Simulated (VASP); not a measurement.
A run of VASP 6.6.1:

run.py

```python
from ase.calculators.vasp import Vasp
from ase.dft.bandgap import bandgap
from ase.spacegroup import crystal

atoms = crystal(
    ['Br', 'Li'],
    basis=[[0.5, 0.0, 0.0], [0.0, 0.0, 0.0]],
    spacegroup=225,
    setting=1,
    cellpar=[5.5013, 5.5013, 5.5013, 90.0, 90.0, 90.0],
    primitive_cell=True,
)
calc = Vasp(
    directory='calc',
    xc='pbe',
    pp='PBE',
    setups='materialsproject',
    prec='Accurate',
    encut=520,
    ediff=1e-06,
    ismear=0,
    sigma=0.05,
    lreal=False,
    lasph=True,
    nelm=60,
    algo='Fast',
    isif=2,
    lwave=False,
    lcharg=True,
    ivdw=11,
    kpts=[8, 8, 8],
    gamma=True,
)
atoms.calc = calc

print('energy (eV):', atoms.get_potential_energy())
print('free energy (eV):', atoms.get_potential_energy(force_consistent=True))
efermi = calc.get_fermi_level()
print('Fermi level (eV):', efermi)
path = atoms.cell.bandpath(npoints=60, eps=1e-4)
print('path:', path.path)
calc.set(kpts=path.kpts, reciprocal=True, icharg=11, isym=0, lcharg=False)
calc.calculate(atoms)
print('gap on the path (eV):', bandgap(calc, efermi=efermi)[0])
print('direct gap on the path (eV):', bandgap(calc, efermi=efermi, direct=True)[0])
```

Potentials or basis: VASP PAW PBE potentials, release 64 (Br, Li_sv).

The run is started by

```sh
$ python run.py
```

Hardware: 1 thread of Intel(R) Xeon(R) Platinum 8488C (Sapphire Rapids), on a shared host.

**Question.** How long does it take, and how much memory?

**Answer.** It took 28 s on 1 thread of Intel(R) Xeon(R) Platinum 8488C (Sapphire Rapids), on a shared host, peak memory 0.17 GiB. Counts: scf iterations 7, k points 60.
